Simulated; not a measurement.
# How far is PAW off for MgCl$_{2}$?

```
Mg Cl
1.0
     3.64100    0.00000    0.00000
    -1.82050    3.15320    0.00000
     0.00000    0.00000    5.92700
Mg Cl
1 2
Direct
  0.00000 0.00000 0.00000
  0.33333 0.66667 0.23000
  0.66667 0.33333 0.77000
```

Atom numbers follow the list: Mg1, Cl2, Cl3.

Conventional cell: a = 3.641 Å, b = 3.641 Å, c = 5.927 Å, α = 90.00°, β = 90.00°, γ = 120.00°. Mg (atom 1) is surrounded by 6 Cl at 2.51 Å. Cl (atom 2) has 3 Mg at 2.51 Å as nearest neighbours.

The cell is COD entry 8103685, as deposited and not checked against the literature; nothing was relaxed.

Methods: DFT, PBE, PAW with the program's default frozen-core files, scalar-relativistic; DFT, PBE, all-electron PAW with datasets made for the crystal, scalar-relativistic; DFT, PBE, all-electron LAPW, scalar-relativistic.

For PAW: a Γ-centred 8×8×4 k mesh, Fermi–Dirac smearing of 0.03 eV, cutoff 420 eV, no spin polarisation. The crystal-made all-electron datasets (AE datasets) take a cutoff of 200 eV at this cell. LAPW targets a basis error of 0.5 meV/atom. The runs share mesh, smearing and spin set-up. Plane-wave (PAW) pressures include the program's estimate of the Pulay term.

Stress and pressure are positive in compression.

Levels count from the top of the valence band.

| quantity | PAW | AE datasets | LAPW |
| --- | --- | --- | --- |
| pressure (GPa) | 1.49 | 1.50 | 1.50 |
| stress xx (GPa) | 1.39 | 1.39 | 1.39 |
| stress zz (GPa) | 1.70 | 1.71 | 1.71 |
| force on Cl2, z (eV/Å) | 0.070 | 0.072 | 0.072 |
| band gap (eV) | 5.541 | 5.539 | 5.539 |
| highest filled level at L (eV) | -0.668 | -0.668 | -0.668 |
| lowest empty level at L (eV) | 6.694 | 6.692 | 6.692 |
| highest filled level at K (eV) | -0.955 | -0.956 | -0.956 |
| lowest empty level at K (eV) | 7.426 | 7.425 | 7.425 |
| highest filled level at Γ (eV) | 0.000 | 0.000 | 0.000 |
| lowest empty level at Γ (eV) | 5.541 | 5.539 | 5.539 |
| field gradient Vzz at Mg1 (10²¹ V/m²) | 0.33 | 0.33 | – |
| field gradient Vzz at Cl2 (10²¹ V/m²) | -2.49 | -2.47 | – |

Timing: 3 timed runs behind this (inputs of 3 atoms) took 8.8 to 13 s of wall time each, on one thread (processor not recorded). The program was a development build.
